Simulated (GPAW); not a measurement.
# Cu2O (Cuprite) (Pn-3m) in GPAW: a series of runs, part 3 of 3

GPAW 26.7.0.

## (6) Equation of state, PBE+D3(BJ)

Contents of run.py:

```python
from ase.calculators.mixing import SumCalculator
from ase.eos import EquationOfState
from ase.io import Trajectory
from ase.spacegroup import crystal
from ase.units import GPa
from dftd3.ase import DFTD3
from gpaw import GPAW, PW

# Cu 4b
# O 2a
atoms = crystal(['Cu', 'O'],
                basis=[[0.75, 0.25, 0.75],
                       [0.5, 0.5, 0.5]],
                spacegroup=224, setting=1,  # Pn-3m
                cellpar=[4.26, 4.26, 4.26, 90.0, 90.0, 90.0],
                primitive_cell=True)

traj = Trajectory('eos.traj', 'w')
volumes, energies = [], []
for x in [0.94, 0.96, 0.98, 1.0, 1.02, 1.04, 1.06]:
    a = atoms.copy()
    a.set_cell(atoms.cell * x**(1 / 3), scale_atoms=True)
    calc = GPAW(mode=PW(800),
                xc='PBE',
                kpts={'size': (5, 5, 5), 'gamma': True},
                occupations={'name': 'fermi-dirac', 'width': 0.05},
                nbands=51,
                convergence={'density': 1e-05, 'energy': 1e-05},
                maxiter=150,
                txt=f'eos-{x:.2f}.txt')
    a.calc = SumCalculator([calc, DFTD3(method='pbe', damping='d3bj')])
    energies.append(a.get_potential_energy())
    volumes.append(a.get_volume())
    p = -a.get_stress()[:3].mean() / GPa
    calc.write(f'eos-{x:.2f}.gpw')
    traj.write(a)
    print(f'{x:.2f} {volumes[-1]:10.4f} A^3 {energies[-1]:14.6f} eV {p:9.3f} GPa', flush=True)

v0, e0, B = EquationOfState(volumes, energies, eos='birchmurnaghan').fit()
print(f'V0 = {v0:.4f} A^3, E0 = {e0:.6f} eV, B0 = {B / GPa:.2f} GPa')
```

Potentials or basis: GPAW PAW data sets (gpaw-data 1.2.1), pw.

Run with:

```console
$ OMP_NUM_THREADS=1 python run.py
```

The program printed:

```text
__  _  _
 | _ |_)|_||  |
 |__||  | ||/\| - 26.7.0

Input parameters:
  mode=PW(ecut=800.0),
  convergence={'density': 1e-05, 'energy': 1e-05},
  kpts=MonkhorstPack(size=(5, 5, 5), gamma=True),
  maxiter=150,
  nbands=51,
  occupations=Occupations(name='fermi-dirac', width=0.05),
  xc=XC(name='PBE')

Diagonalizing LCAO Hamiltonian
Converting LCAO to pw mode
    .---------.
   /|         |
  / | Cu      |
 *  |         |
 |  |  O CuCu |
 |  .---------.
 | /Cu       /
 |/         /
 O---------*

Atoms  # Å, Bohr magnetons
|   | symbol |        x |        y |        z |    initial magnetic moments |
|---|--------|----------|----------|----------|-----------------------------|
| 0 |     Cu | 3.129778 | 1.043259 | 3.129778 | ( 0.0000,  0.0000,  0.0000) |
| 1 |     Cu | 1.043259 | 3.129778 | 3.129778 | ( 0.0000,  0.0000,  0.0000) |
| 2 |     Cu | 1.043259 | 1.043259 | 1.043259 | ( 0.0000,  0.0000,  0.0000) |
| 3 |     Cu | 3.129778 | 3.129778 | 1.043259 | ( 0.0000,  0.0000,  0.0000) |
| 4 |      O | 2.086518 | 2.086518 | 2.086518 | ( 0.0000,  0.0000,  0.0000) |
| 5 |      O | 0.000000 | 0.000000 | 0.000000 | ( 0.0000,  0.0000,  0.0000) |

Unit cell  # Å
| periodic |        x |        y |        z |  lengths |    angles |
|----------|----------|----------|----------|----------|-----------|
|      yes | 4.173037 | 0.000000 | 0.000000 | 4.173037 | 90.000000 |
|      yes | 0.000000 | 4.173037 | 0.000000 | 4.173037 | 90.000000 |
|      yes | 0.000000 | 0.000000 | 4.173037 | 4.173037 | 90.000000 |

Number of symmetries: 24
Symmetry operations  # r_c * U_cc + t_c -> r_c
|    | kind |            matrix            |
|----|------|------------------------------|
|  0 |  E   |  1, 0, 0,  0, 1, 0,  0, 0, 1 |
|  1 |  σ   |  1, 0, 0,  0, 0, 1,  0, 1, 0 |
|  2 |  σ   |  1, 0, 0,  0, 0,-1,  0,-1, 0 |
|  3 |  C2  |  1, 0, 0,  0,-1, 0,  0, 0,-1 |
|  4 |  σ   |  0, 1, 0,  1, 0, 0,  0, 0, 1 |
|  5 |  C3  |  0, 1, 0,  0, 0, 1,  1, 0, 0 |
|  6 |  C3  |  0, 1, 0,  0, 0,-1, -1, 0, 0 |
|  7 |  S4  |  0, 1, 0, -1, 0, 0,  0, 0,-1 |
|  8 |  C3  |  0, 0, 1,  1, 0, 0,  0, 1, 0 |
|  9 |  σ   |  0, 0, 1,  0, 1, 0,  1, 0, 0 |
| 10 |  S4  |  0, 0, 1,  0,-1, 0, -1, 0, 0 |
| 11 |  C3  |  0, 0, 1, -1, 0, 0,  0,-1, 0 |
| 12 |  C3  |  0, 0,-1,  1, 0, 0,  0,-1, 0 |
| 13 |  σ   |  0, 0,-1,  0, 1, 0, -1, 0, 0 |
| 14 |  S4  |  0, 0,-1,  0,-1, 0,  1, 0, 0 |
| 15 |  C3  |  0, 0,-1, -1, 0, 0,  0, 1, 0 |
| 16 |  S4  |  0,-1, 0,  1, 0, 0,  0, 0,-1 |
| 17 |  C3  |  0,-1, 0,  0, 0, 1, -1, 0, 0 |
| 18 |  C3  |  0,-1, 0,  0, 0,-1,  1, 0, 0 |
| 19 |  σ   |  0,-1, 0, -1, 0, 0,  0, 0, 1 |
| 20 |  C2  | -1, 0, 0,  0, 1, 0,  0, 0,-1 |
[... 88 lines left out ...]
    | kind |    occ | energy [eV] | rcut [Å] |
    |------|--------|-------------|----------|
    |   2s |  2.000 |     -23.961 |    0.688 |
    |   2p |  4.000 |      -9.029 |    0.598 |
    |    s |        |       3.251 |    0.688 |
    |    p |        |      18.182 |    0.598 |
    |    d |        |       0.000 |    0.619 |

    Using partial waves for O as LCAO basis

Reference energy: -184167.511967  # eV

eigensolver:
  PPCG
  Converge bands: occupied
  niter=2

density mixing:
  MSR1-Mixer
  Pratt-step length: 0.05
  Maximum mixing coefficient: 0.75
  Old densities: 10
  SVD Regularization: 0.005
  Good broyden scale: 1.0
  Trust region scale: 1.0
  Backstep threshold: 4.0
  History deletion threshold: 6.0
  Fourier metric: weight=20.0, sigma=0.015

occupation numbers:
  Fermi-Dirac:
    width: 0.0500  # eV

poisson solver:
  ecut: 6400.0  # eV

xc functional:
  name: PBE with 2 nearest neighbor stencil

convergence criteria:
- Maximum integral of absolute [dens]ity change: 1e-05 electrons / valence electron
- Maximum [total energy] change in last 3 cyles: 1e-05 eV / valence electron
- Maximum integral of absolute [eigenst]ate change: 4e-08 eV^2 / valence electron
maximum number of iterations: 150

SCF iterations
|iter     | |      energy | eigst |  dens |
|---------|-|-------------|-------|-------|
|iter:   1| |  -33.202044 | +0.47 |       |
|iter:   2| |  -30.842165 | -1.47 | -0.97 |
|iter:   3| |  -27.201277 | -1.08 | -1.07 |
|iter:   4| |  -27.132371 | -2.86 | -1.73 |
|iter:   5| |  -27.102362 | -3.42 | -1.89 |
|iter:   6| |  -27.100660 | -4.31 | -2.45 |
|iter:   7| |  -27.100664 | -5.69 | -3.16 |
|iter:   8| |  -27.100669c| -5.99 | -3.71 |
|iter:   9| |  -27.100661c| -6.55 | -4.04 |
|iter:  10| |  -27.100661c| -8.55c| -4.56 |
|iter:  11| |  -27.100661c| -7.43c| -4.71 |
|iter:  12| |  -27.100661c| -8.39c| -5.82c|

Converged in 12 steps
Energy contributions relative to reference atoms: (reference = -184167.511967)

Energy contributions:
  Kinetic:           3.764124
  Coulomb:         -11.027656
  Zero:              0.790996
  External:          0.000000
  Xc:              -20.628111
  Entropy:          -0.000028
  Spinorbit:         0.000000
  ----------------------------
  Free energy:     -27.100675
  Extrapolated:    -27.100661

dipole moment: (-11.690038, -11.690038, -11.690038)  # |e|*Ang

Fermi level: 6.495
Eigenvalues  # (at kpt = [0.000, 0.000, 0.000])
| band index |      eig [eV] | occ [0-2] |
|------------|---------------|-----------|
|          0 |       -14.547 |     2.000 |
|        ... |               |           |
|         20 |         4.162 |     2.000 |
|         21 |         4.162 |     2.000 |
|         22 |         4.382 |     2.000 |
|         23 |         4.382 |     2.000 |
|         24 |         4.382 |     2.000 |
|         25 |         6.110 |     1.999 |
[... 8 lines left out ...]
|         34 |        15.620 |     0.000 |
|         35 |        15.620 |     0.000 |
|        ... |               |           |
|         50 |        30.167 |     0.000 |

Gap: 0.694 eV
Transition (v -> c):
  (s=0, k=0, n=27, [0.00, 0.00, 0.00]) -> (s=0, k=0, n=28, [0.00, 0.00, 0.00])
No difference between direct/indirect transitions

Stress tensor  # eV/Ang^3
|         x |         y |         z |
|-----------|-----------|-----------|
| -0.094735 |  0.000000 |  0.000000 |
|  0.000000 | -0.094735 |  0.000000 |
|  0.000000 |  0.000000 | -0.094735 |

# Writing to eos-0.94.gpw (mode='')
```

stdout:

```text
0.94    72.6702 A^3     -29.072019 eV    10.718 GPa
0.96    74.2164 A^3     -29.165343 eV     7.278 GPa
0.98    75.7626 A^3     -29.227068 eV     4.207 GPa
1.00    77.3088 A^3     -29.260968 eV     1.470 GPa
1.02    78.8550 A^3     -29.269545 eV    -0.975 GPa
1.04    80.4011 A^3     -29.255391 eV    -3.159 GPa
1.06    81.9473 A^3     -29.221513 eV    -5.105 GPa
V0 = 78.6436 A^3, E0 = -29.269672 eV, B0 = 120.28 GPa
```

eos-0.98.txt:

```text
SCF iterations
|iter     | |      energy | eigst |  dens |
|---------|-|-------------|-------|-------|
|iter:   1| |  -33.341810 | +0.44 |       |
|iter:   2| |  -30.966744 | -1.47 | -0.97 |
|iter:   3| |  -27.425559 | -1.10 | -1.08 |
|iter:   4| |  -27.370302 | -2.99 | -1.73 |
|iter:   5| |  -27.339472 | -3.37 | -1.88 |
[... 47 lines left out ...]
|        ... |               |           |
|         50 |        29.142 |     0.000 |

Gap: 0.591 eV
Transition (v -> c):
  (s=0, k=0, n=27, [0.00, 0.00, 0.00]) -> (s=0, k=0, n=28, [0.00, 0.00, 0.00])
No difference between direct/indirect transitions

Stress tensor  # eV/Ang^3
|         x |         y |         z |
|-----------|-----------|-----------|
| -0.051783 |  0.000000 | -0.000000 |
|  0.000000 | -0.051783 |  0.000000 |
| -0.000000 |  0.000000 | -0.051783 |

# Writing to eos-0.98.gpw (mode='')
```

Hardware: 1 thread of AMD EPYC 9R14 (Zen 4), shared host.

What came out:

```yaml
Equilibrium_volume: 13.11 Å³/atom
Bulk_modulus: 120 GPa
Pressure_derivative_of_the_bulk_modulus: 4.7
```

Energy against volume, from the lowest point:
| volume (Å³/atom) | energy (meV/atom) |
| --- | --- |
| 12.112 | 32.93 |
| 12.369 | 17.38 |
| 12.627 | 7.09 |
| 12.885 | 1.43 |
| 13.142 | 0.00 |
| 13.400 | 2.35 |
| 13.658 | 7.99 |

Caveat: with these Cu and Au data sets, volumes or pressures lay over 1.5 % or 2 GPa off other programs in two to four cells of ten; the run has no spin polarisation.

## (7) Summary

```tsv
level	potentials or basis	V0 of scaled cells (Å³/atom)	B0 (GPa)
revPBE+D4	the program's PAW data sets (release 1.2.1) made for this functional, pw	13.13	119
PBE+D4	GPAW PAW data sets (gpaw-data 1.2.1), pw	13.12	121
RPBE+D4	the program's PAW data sets (release 1.2.1) made for this functional, pw	13.19	117
vdW-DF2	GPAW PAW data sets (gpaw-data 1.2.1), pw	-	-
PBE+D3(BJ)	GPAW PAW data sets (gpaw-data 1.2.1), pw	13.11	120
```

Alike in all rows: task equation of state; no spin polarisation; cell as given; k mesh 5 × 5 × 5; cutoff (eV) 800; smearing fermi-dirac 0.05 eV.

Caveats: with these Cu and Au data sets, volumes or pressures lay over 1.5 % or 2 GPa off other programs in two to four cells of ten; the run has no spin polarisation; the minimum lies near or beyond the end of the volumes run (some runs); the PAW data sets were made with another functional, which shifts forces and pressure a little (some runs).

Total energies depend on the potentials used, so only differences within one code and one set of settings carry meaning.

## (8) How close it comes

Step 2. Against the measured bulk modulus of Cu2O, 112 GPa (quoted in “Phonons, Nature of Bonding and Their Relation to Anomalous Thermal Expansion Behavior of M2O (M=Au, Ag, Cu)”, 2013, arxiv:1311.4701), the calculated 119 GPa is off by +6.2 %. The fit is for a static lattice scaled at fixed shape and fixed fractional positions.

Step 3. Against the measured bulk modulus of Cu2O, 112 GPa (quoted in “Phonons, Nature of Bonding and Their Relation to Anomalous Thermal Expansion Behavior of M2O (M=Au, Ag, Cu)”, 2013, arxiv:1311.4701), the calculated 121 GPa is off by +8.3 %. The fit is for a static lattice scaled at fixed shape and fixed fractional positions.

Step 4. A measured bulk modulus of Cu2O is 112 GPa (quoted in “Phonons, Nature of Bonding and Their Relation to Anomalous Thermal Expansion Behavior of M2O (M=Au, Ag, Cu)”, 2013, arxiv:1311.4701); the calculated 117 GPa misses it by +4.5 %. The fit is for a static lattice scaled at fixed shape and fixed fractional positions.

Step 6. Measured bulk modulus of Cu2O: 112 GPa (quoted in “Phonons, Nature of Bonding and Their Relation to Anomalous Thermal Expansion Behavior of M2O (M=Au, Ag, Cu)”, 2013, arxiv:1311.4701). This calculation gives 120 GPa (+7.3 %). The fit is for a static lattice scaled at fixed shape and fixed fractional positions.
